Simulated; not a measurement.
Task: the band gap under exact exchange of HfO2, space group Fm-3m, with the DFT code, driven from Python. Give the script and its output. Settings (first run): PBE, PAW, cutoff 120 eV, 4×4×4 k-points, cold smearing of 0.0476 eV.

The script reads `hfo2.cif`:
```cif
data_HfO2
_cell_length_a 3.616851
_cell_length_b 3.616851
_cell_length_c 3.616851
_cell_angle_alpha 60.00000
_cell_angle_beta 60.00000
_cell_angle_gamma 60.00000
_symmetry_space_group_name_H-M 'P 1'
_symmetry_Int_Tables_number 1
loop_
_symmetry_equiv_pos_as_xyz
'x, y, z'
loop_
_atom_site_label
_atom_site_type_symbol
_atom_site_fract_x
_atom_site_fract_y
_atom_site_fract_z
Hf1 Hf    0.000000    0.000000    0.000000
O2 O    0.250000    0.250000    0.250000
O3 O    0.750000    0.750000    0.750000
```

`run_hybrid.py`:
```python
import dft as az
from ase.io import read
import numpy as np


def count_gap(report):
    # lowest empty less highest filled band, counting bands; zero where they overlap
    return max(report.get('gap_by_band_count_ev') or 0.0, 0.0)

atoms = read('hfo2.cif')
system = az.Crystal.from_ase(atoms)

job = (
    system.calculation()
    .basis(120)
    .occupations(az.OccupationsMethod.COLD)
    .kpoints(4, center='gamma')
    .scf(max_iterations=60)
    .band_table()
)
rows = []
for value in ['pbe', 'hse06', 'r2scan']:
    data = job.functional(value).run().report
    width = data['fermi_energy_ev'] - min(e for e in data['eigenvalues_ev'][0] if e > data['fermi_energy_ev'] - 10)
    rows.append((value, count_gap(data), width, data.get('hybrid', {}).get('n_outer', 0), data['n_iterations']))
for row in rows:
    print('; '.join(f'{name} = {round(v, 4) if isinstance(v, float) else v}' for name, v in zip(['functional', 'gap by band count eV', 'E_F less lowest level within 10 eV (first k)', 'exchange loops', 'iterations'], row)))
```

```console
$ python run_hybrid.py
DeckWarning: basis.ecutwfc = 120 eV is below the records' recommended 420 eV, and the density's cutoff is lower with it unless basis.ecutrho_ratio is high enough to keep the records' density cutoff: compare with a run at a higher cutoff
DeckWarning: basis.ecutrho_ratio 4 (ecutrho = 480 eV, dense FFT grid 15×15×15): the grid does not resolve the core-correction charge of Hf (measure 1.45 e/Å^2.5), O (0.43); warned from 0.08. The energy and each atom's force then go with where the atoms sit on the grid: on a 12-atom cubic HfO2 cell under PBE a rigid shift of all atoms moved the force on Hf by 0.18 eV/Å at 0.48, by 0.036 at 0.24 and by 0.007 at 0.11. If this deck is also warned that a cutoff or its ratio is below what is [...]
DeckWarning: basis.ecutwfc = 120 eV is below the records' recommended 500 eV, and the density's cutoff is lower with it unless basis.ecutrho_ratio is high enough to keep the records' density cutoff: compare with a run at a higher cutoff
functional = pbe; gap by band count eV = 0.3515; E_F less lowest level within 10 eV (first k) = 8.3486; exchange loops = 0; iterations = 13
functional = hse06; gap by band count eV = 1.4031; E_F less lowest level within 10 eV (first k) = 9.4117; exchange loops = 2; iterations = 16
functional = r2scan; gap by band count eV = 0.5766; E_F less lowest level within 10 eV (first k) = 8.568; exchange loops = 0; iterations = 11
```
(Warnings from the package without file and line, shortened.)

Caveats:
- The input holds a mistake (the plane-wave cutoff is far below what the potentials need), so what it prints is no property of HfO2.
- No spin polarisation was allowed.
- The computed bands are complete only to about 4.1 eV above the Fermi level.
- Energy and stress may still move on a finer k-point mesh.
- This is a high-temperature or high-pressure form, not the ambient phase.
- In a crystal with a gap the Fermi level's place inside it depends on smearing and mesh.
- The structure is a deposited one; some such entries were measured under pressure or heat, so a shift against it needn't be the functional's error alone.
- Levels are Kohn-Sham eigenvalues on this mesh, without spin-orbit coupling.
- Gaps are read on a coarse mesh, so the true band edges can lie between its points. Spin-orbit coupling is left out, which matters for heavy elements.
- The whole script took 6.2 s on 1 thread of Arm Neoverse V1 (shared host), peak memory 0.47 GiB.
